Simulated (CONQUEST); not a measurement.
Crystal: SnTe.

```
Te Sn
1.0
     4.45597    0.00000    0.00000
     0.00000    4.45597    0.00000
     0.00000    0.00000    6.30170
Te Sn
2 2
Direct
  0.00000 0.00000 0.50000
  0.50000 0.50000 0.00000
  0.00000 0.00000 0.00000
  0.50000 0.50000 0.50000
```

Base run:

```yaml
Program: CONQUEST 1.3
Functional: PBE
Potentials_or_basis: PseudoDojo NC PBE, SZ, grid cutoff 120 Ha
k_mesh: 6 × 6 × 4
Occupations: fermi-dirac, width 0.05 eV
Spin: no spin polarisation
```

Its results: band gap on the k mesh none (metal or under the smearing width); pressure 7.7 GPa.

Task: The run is repeated on the same cell with these changes: potentials or basis from PseudoDojo NC PBE, SZ, grid cutoff 120 Ha to PseudoDojo NC PBE, SZP, grid cutoff 120 Ha. What comes out?

Result: Band gap on the k mesh 0.08 eV; pressure 3.5 GPa.

Caveats: the atomic basis is small; the basis of atomic orbitals isn't converged, which shifts pressures, moduli and gaps; the run breaks the cell's symmetry a little; the box holds several primitive cells, so bands are folded and the points are those of the box's own zone (some runs); spin-orbit coupling is left out, which moves the levels of the heavy elements (some runs).

A k mesh can miss the band edges.

Of two timed runs behind this (PBE single point), the shorter needed 28 s of wall time and the longer 51 s, on one thread of Intel Xeon Platinum 8259CL (Skylake/Cascade Lake). Launch command: `Conquest`. The hosts were shared, so the times are rough.
